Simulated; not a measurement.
Runs of the program on CsO2. Symmetry: I4/mmm, No. 139, tetragonal system. Conventional cell: a = 4.477 Å, b = 4.477 Å, c = 7.350 Å, α = 90.00°, β = 90.00°, γ = 90.00°. Cs (site symmetry 4/mmm) has 10 O at 3.08 to 3.22 Å as nearest neighbours. O (site symmetry 4mm) has 1 O at 1.19 Å as nearest neighbours.

```csv
level,cutoff (eV),gap on the mesh (eV),pressure (GPa),largest force (eV/Å)
PBEsol,420,none,5.4,(a)
LDA,420,none,3.0,7.80
r2SCAN,500,none,6.1,(b)
BLYP,420,none,8.7,9.64
```

Alike in all rows: task band structure; potentials or basis built-in PAW; no spin polarisation; cell as given; k mesh 8 × 8 × 8; smearing fermi-dirac 0.05 eV.

Problem. Estimate the missing entries.

Solution. (a) 8.61; (b) 8.92.

Caveats: an odd number of electrons without spin polarisation forces a metal; a magnetic or distorted state may lie lower; the PAW data sets come from PBE, with cores solved anew for the run's functional, which leaves a small shift of forces and pressure; the potentials were made for another functional, which shifts forces and pressure (some runs).

A k mesh can miss the band edges, and the runs leave out spin-orbit coupling on Cs.

A gap of «none» marks a metal or a gap under the smearing width.

Not every run made on this cell is shown here.

Wall-clock times with 3 atoms in the input: PBEsol band structure, 4.4 s; LDA band structure, 4.5 s; BLYP band structure, 5.8 s; r2SCAN band structure, 10 s. They ran on 2 threads of Arm Neoverse V2. This isn't a like-for-like benchmark. The hosts were shared, so the times are rough. The program was a development build.
